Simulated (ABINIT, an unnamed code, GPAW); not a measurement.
**NbRu3: 3 runs at one level of theory**

```
Ru Nb
1.0
     3.88511    0.00000    0.00000
     0.00000    3.88511    0.00000
     0.00000    0.00000    3.88511
Ru Nb
3 1
Direct
  0.49800 0.99924 0.49832
  0.50526 0.50750 0.98944
  0.99409 0.49749 0.48951
  0.00130 0.97752 0.99696
```

The cell comes from a database or a generator and needn't be the stable form of this composition.

Atoms were shifted at random by some hundredths of an Å from the given cell, which wasn't relaxed again for these runs.

Alike in all runs: task single point; functional PBEsol; k mesh 7 × 7 × 7; occupations fermi-dirac, width 0.05 eV; no spin polarisation; no spin-orbit coupling. Pressure is positive in compression and, in plane waves, holds the error of the finite cutoff.

```tsv
program and potentials	plane-wave cutoff (eV)	notes	pressure (GPa)	largest force (eV/Å)	energy over the undisturbed cell (meV/atom)
GPAW, PAW data sets generated for this functional	600	-	-7.40	0.717	12.39
unnamed code, all-electron LAPW, scalar-relativistic	-	-	-6.60	0.728	-
ABINIT, PseudoDojo NC SR PBEsol v0.4.1 standard	1143	-	-6.27	0.739	12.73
```

Force on atom 4 (Nb), eV/Å:

```json
{"program and potentials": "GPAW, PAW data sets generated for this functional", "x": "0.020", "y": "0.712", "z": "-0.086"}
{"program and potentials": "unnamed code, all-electron LAPW, scalar-relativistic", "x": "0.019", "y": "0.723", "z": "-0.087"}
{"program and potentials": "ABINIT, PseudoDojo NC SR PBEsol v0.4.1 standard", "x": "0.019", "y": "0.733", "z": "-0.088"}
```

The pressure spans -7.40 (GPAW, PAW data sets generated for this functional) to -6.27 GPa (ABINIT, PseudoDojo NC SR PBEsol v0.4.1 standard), with all-electron results at -6.60.

Differences between rows come from potentials, basis sets and numerical settings, since the functional is the same but for its coding. Runs on potential files found faulty are left out.

Wall times with 4 atoms in the input: PBEsol single point in the unnamed code, 2 min on 2 threads of Intel Xeon 6975P-C (Granite Rapids). Time covers all that its run computed. The hosts were shared with other jobs. The unnamed code was a development build.
